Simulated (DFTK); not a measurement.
Input of a DFTK 0.8.2 run:

Contents of run.jl:

```julia
using DFTK
using PseudoPotentialData
using Unitful, UnitfulAtomic
using LinearAlgebra, Printf
include("save.jl")
disable_threading()

# lattice vectors are the columns
lattice = austrip(1u"Å") * [           0.0   2.8084536552   2.8084536552;
             2.8084536552            0.0   2.8084536552;
             2.8084536552   2.8084536552            0.0]
symbols   = [:Se, :Ge]
positions = [[0.5, 0.5, 0.5],
             [0.0, 0.0, 0.0]]
pseudopotentials = PseudoFamily("dojo.nc.sr.pbe.v0_4_1.standard.upf")
elements = Dict(s => ElementPsp(s, pseudopotentials) for s in unique(symbols))
atoms    = [elements[s] for s in symbols]

build_model(lattice, positions; symmetries=true) =
    model_DFT(lattice, atoms, positions;
              functionals=PBE(),
              temperature=austrip(0.05u"eV"),
              smearing=Smearing.FermiDirac(),
              symmetries)
Ecut  = 43.0  # hartree
kgrid = [8, 8, 8]
tol   = 1e-6
to_GPa = ustrip(uconvert(u"GPa", 1u"hartree/bohr^3"))

model = build_model(lattice, positions)
basis = PlaneWaveBasis(model; Ecut, kgrid)
display(basis)
scfres = self_consistent_field(basis;
                               tol,
                               nbandsalg=AdaptiveBands(model; n_bands_converge=20))
display(scfres.energies)
@printf "Fermi level: %.6f eV\n" ustrip(auconvert(u"eV", something(scfres.εF, NaN)))
forces = compute_forces_cart(scfres)
println("Forces (eV/Å)")
for (s, f) in zip(symbols, forces)
    @printf "%-3s %12.6f %12.6f %12.6f\n" s ustrip.(auconvert.(u"eV/Å", f))...
end
stress = compute_stresses_cart(scfres)
println("Stress (GPa)")
display(round.(stress * to_GPa; digits=4))
println("Levels at the first k-point (eV): ", round.(ustrip.(auconvert.(u"eV", scfres.eigenvalues[1][1:scfres.n_bands_converge])); digits=4))
save_scf!(scfres; forces, stress)
```

Potentials or basis: dojo.nc.sr.pbe.v0_4_1.standard.upf (PBE).

Command:

```bash
$ julia --threads=1 run.jl  # save.jl only writes the numbers to a file and isn't shown; printed stress counts tension as positive; times include loading and compiling
```

Problem. Predict the band gap on the k mesh.

Solution. 0.14 eV, direct.

Problem. Predict the pressure.

Solution. 1.5 GPa.

A k mesh can miss the band edges.

The PBE single point behind this (2 atoms in its input) took 88 s of wall time on one thread of AMD EPYC 9R45 (Zen 5). The host was shared, so the time is rough.
